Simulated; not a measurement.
Debugging a calculation of Hf2Si

Someone meant to compute Hf2Si with PBE, plane waves and PAW and wrote this input.

```yaml
crystal:
  lattice:
    - [-3.275352224, 3.275352224, 2.582823393]
    - [3.275352224, -3.275352224, 2.582823393]
    - [3.275352224, 3.275352224, -2.582823393]
  atoms:
    - { symbol: Hf, position: [0.84351362, 0.65648638, 0.5] }
    - { symbol: Hf, position: [0.34351362, 0.84351362, 0.18702724] }
    - { symbol: Hf, position: [0.15648638, 0.34351362, 0.5] }
    - { symbol: Hf, position: [0.65648638, 0.15648638, 0.81297276] }
    - { symbol: Si, position: [0.75, 0.75, 0.0] }
    - { symbol: Si, position: [0.25, 0.25, 0.0] }
basis:
  ecutwfc: 420
kpoints:
  mp_grid: { grid: [10, 10, 10] }
hamiltonian:
  xc: pbe
  hubbard: { sites: [{ species: Fe, l: d, u_eff: 4.0 }] }
scf:
  occupations: { method: gaussian, width: 0.1 }
output:
  forces: true
  stress: true
  eigenvalues: true
```

Command:

```bash
dft run input.yaml --threads 1 --pin off --max-ram 2560MiB --backend cpu --events-out ev --progress --plain --runs-dir out
```

The program printed:

```text
Error: inconsistent input (hamiltonian.hubbard.sites[].species, crystal.atoms): hamiltonian.hubbard: Fe is not a species of this cell
```

**Question.** Which fault does the input hold?
A. Starting moments far too small
B. A Hubbard U on a species that isn't in the cell
C. Cartesian positions typed as fractional ones
D. A key that the program doesn't know
E. A charge on a gapped cell under fixed occupations

**Answer.** B. The entry names no atom of the cell. The cure is the entry removed.

Mended input, as a difference:

```diff
 hamiltonian:
-  hubbard: { sites: [{ species: Fe, l: d, u_eff: 4.0 }] }
```

The mended run converges, with a pressure of 2.21 GPa, a largest force of 0.056 eV/Å, no gap.

The mended run took 36 s on 1 thread of Intel(R) Xeon(R) Platinum 8488C (Sapphire Rapids), with other jobs on the host, peak memory 0.8 GiB.